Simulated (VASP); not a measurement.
Crystal: Bi2Te2Se.

```
CELL_PARAMETERS angstrom
2.16097 1.24764 10.58557
-2.16097 1.24764 10.58557
0.00000 -2.49527 10.58557
ATOMIC_POSITIONS crystal
Bi 0.39172 0.39172 0.39172
Bi 0.60828 0.60828 0.60828
Te 0.78040 0.78040 0.78040
Te 0.21960 0.21960 0.21960
Se 0.00000 0.00000 0.00000
```

The cell is a database's computed one.

Base run:

| Item | Value |
| --- | --- |
| Program | VASP 6.6.1 |
| Functional | PBE |
| Potentials or basis | VASP PAW PBE potentials, release 64 (Bi_d, Te, Se) |
| Cutoff | 520 eV |
| k mesh | 8 × 8 × 8 |
| Occupations | gaussian, width 0.02 eV |
| Spin | no spin polarisation |

Its results: band gap on the k mesh 0.46 eV, direct; pressure 0.9 GPa; largest force 0.150 eV/Å.

The run is repeated on the same cell with these changes: functional from PBE to PBEsol. What comes out?

Band gap on the k mesh 0.39 eV, direct; pressure -1.4 GPa; largest force 0.059 eV/Å.

PBEsol binds more tightly than PBE, so the same cell stands under less pressure.

Caveats: spin-orbit coupling is left out, which as a rule narrows the gap of such compounds by several tenths of an eV; the PAW data sets were made with another functional, which shifts forces and pressure a little (some runs).

Wall time of the runs with 5 atoms in the input: PBE band structure, 19 min; PBEsol band structure, 20 min. They ran on 2 MPI ranks of Intel Xeon 6975P-C (Granite Rapids). Launch command: `mpirun -np 2 vasp_std > vasp.out`. The times give a sense of scale, and aren't a controlled comparison. The hosts were shared with other jobs.
